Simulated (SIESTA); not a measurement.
Runs of SIESTA 5.4.2 on TiRh. The structure is tetragonal, space group P4/mmm (No. 123). The conventional cell has a = 2.988 Å, b = 2.988 Å, c = 3.350 Å, α = 90.00°, β = 90.00°, γ = 90.00°. Rh (site symmetry 4/mmm) is surrounded by 8 Ti at 2.70 Å and 4 Rh at 2.99 Å. Ti (site symmetry 4/mmm) is surrounded by 8 Rh at 2.70 Å and 4 Ti at 2.99 Å. 

| potentials or basis | gap on the mesh (eV) | pressure (GPa) |
| --- | --- | --- |
| PseudoDojo 0.4 standard (PBEsol files), SZ (energy shift 0.003 Ry) | none | (a) |
| PseudoDojo 0.4 standard (PBEsol files), TZDP (energy shift 0.003 Ry; two zetas on semicore shells) | none | -5.8 |
| PseudoDojo 0.4 standard (PBEsol files), DZ (energy shift 0.003 Ry; two zetas on semicore shells) | none | -7.7 |
| PseudoDojo 0.4 standard (PBEsol files), TZP (energy shift 0.003 Ry; two zetas on semicore shells) | none | -6.0 |
| PseudoDojo 0.4 standard (PBEsol files), DZP (energy shift 0.003 Ry; two zetas on semicore shells) | none | -5.8 |
| PseudoDojo 0.4 standard (PBEsol files), SZP (energy shift 0.003 Ry) | none | -2.4 |

Alike in all rows: task band structure; level PBEsol; no spin polarisation; cell as given; k mesh 9 × 9 × 8; smearing fermi-dirac 0.05 eV; grid cutoff 800 Ry; energy shift 0.003 Ry.

**Question.** Estimate the missing entries.

**Answer.** (a) -5.3.

Caveats: the basis of atomic orbitals isn't converged, which shifts pressures, moduli and gaps; the basis has no polarisation orbitals (some runs).

A k mesh can miss the band edges, and the runs leave out spin-orbit coupling on Rh.

A gap of «none» marks a metal or a gap under the smearing width.

Runs at the PBE level aren't shown here.

Timing: 6 timed runs behind this (PBEsol band structure; inputs of 2 atoms) needed 24 s to 3.1 min of wall time each (median 82 s), on one thread of Arm Neoverse V1. Launch command of the longest: `siesta < TiRh.fdf > TiRh.out 2>&1`. The hosts were shared with other jobs.
